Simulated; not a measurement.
# LiBH4: a single-point run

Wanted: field gradients for LiBH4.

Method: DFT, PBE, plane-wave PAW, default files, scalar-relativistic.

### 1 The structure to begin with

The structure is orthorhombic, space group Ama2 (No. 40). The conventional cell has a = 6.449 Å, b = 5.307 Å, c = 5.292 Å, α = 90.00°, β = 90.00°, γ = 90.00°. Li (site symmetry 2) is surrounded by 8 H at 1.99 to 2.17 Å and 4 B at 2.43 to 2.52 Å. B (site symmetry m) has 4 H at 1.21 to 1.23 Å as nearest neighbours. Around H (site symmetry m) lie 1 B at 1.21 Å. H (site symmetry 1) has 1 B at 1.23 Å as nearest neighbours. Around H (site symmetry m) lie 1 B at 1.22 Å.

Coordinates:

```cif
data_structure
_symmetry_space_group_name_H-M 'P 1'
_symmetry_Int_Tables_number 1
_cell_length_a 6.4494
_cell_length_b 3.7473
_cell_length_c 3.7473
_cell_angle_alpha 90.163
_cell_angle_beta 90.000
_cell_angle_gamma 90.000
_cell_volume 90.56
loop_
_atom_site_label
_atom_site_type_symbol
_atom_site_fract_x
_atom_site_fract_y
_atom_site_fract_z
_atom_site_occupancy
Li1 Li 0.00000 0.00000 0.00000 1
Li2 Li 0.50000 0.00000 0.00000 1
B1 B 0.25000 0.48496 0.01600 1
B2 B 0.75000 0.01600 0.48496 1
H1 H 0.25000 0.75490 0.19602 1
H2 H 0.75000 0.19602 0.75490 1
H3 H 0.09624 0.47225 0.82263 1
H4 H 0.90376 0.82263 0.47225 1
H5 H 0.40376 0.47225 0.82263 1
H6 H 0.59624 0.82263 0.47225 1
H7 H 0.25000 0.25086 0.23990 1
H8 H 0.75000 0.23990 0.25086 1
```

### 2 The calculation

File input.yaml:

```yaml
crystal:
  lattice:
    - [6.4494, 0.0, 0.0]
    - [0.0, 2.6535, 2.64595]
    - [0.0, -2.6535, 2.64595]
  atoms:
    - { symbol: Li, position: [0.0, 0.0, 0.0] }
    - { symbol: Li, position: [0.5, 0.0, 0.0] }
    - { symbol: B, position: [0.25, 0.48496, 0.016] }
    - { symbol: B, position: [0.75, 0.016, 0.48496] }
    - { symbol: H, position: [0.25, 0.7549, 0.19602] }
    - { symbol: H, position: [0.75, 0.19602, 0.7549] }
    - { symbol: H, position: [0.09624, 0.47225, 0.82263] }
    - { symbol: H, position: [0.90376, 0.82263, 0.47225] }
    - { symbol: H, position: [0.40376, 0.47225, 0.82263] }
    - { symbol: H, position: [0.59624, 0.82263, 0.47225] }
    - { symbol: H, position: [0.25, 0.25086, 0.2399] }
    - { symbol: H, position: [0.75, 0.2399, 0.25086] }
kpoints:
  mp_grid: { grid: [5, 7, 7] }
scf:
  occupations: { method: fermi_dirac, width: 0.02 }
  max_iter: 100
hamiltonian:
  xc: pbe
  pseudopotentials: { kind: paw }
output:
  forces: true
  stress: true
  populations: true
  efg:
    quadrupole_moments_barn: { Li: -0.0401, B: 0.04059, H: 0.00285783 }
    contact_densities: true
basis:
  ecutwfc: "50 eV"
```

On the command line:

```bash
$ dft run input.yaml --threads 1 --pin off --max-ram 2560MiB --backend cpu --events-out ev --progress --plain --runs-dir out
```

**Question.** How will this run end, and is anything wrong with its input?

The run converged and reported no error, with warnings (cutoff below recommended). It gives a pressure of 31 GPa and a largest force of 6.1 eV/Å, which is large; a structure far from rest gives such values too, whatever the setting.

Look at the input: basis.ecutwfc is 50 eV. With so few plane waves the basis is incomplete by a wide margin. The potentials' recommended cutoff is 420 eV.

To check: delete basis.ecutwfc (the default then holds).

Run times: of two timed runs behind this (inputs of 12 atoms), the shorter needed 2.4 s of wall time and the longer 11 s, on one thread of Intel Xeon Platinum 8259CL (Skylake/Cascade Lake). The hosts were shared, and the program was a development build.
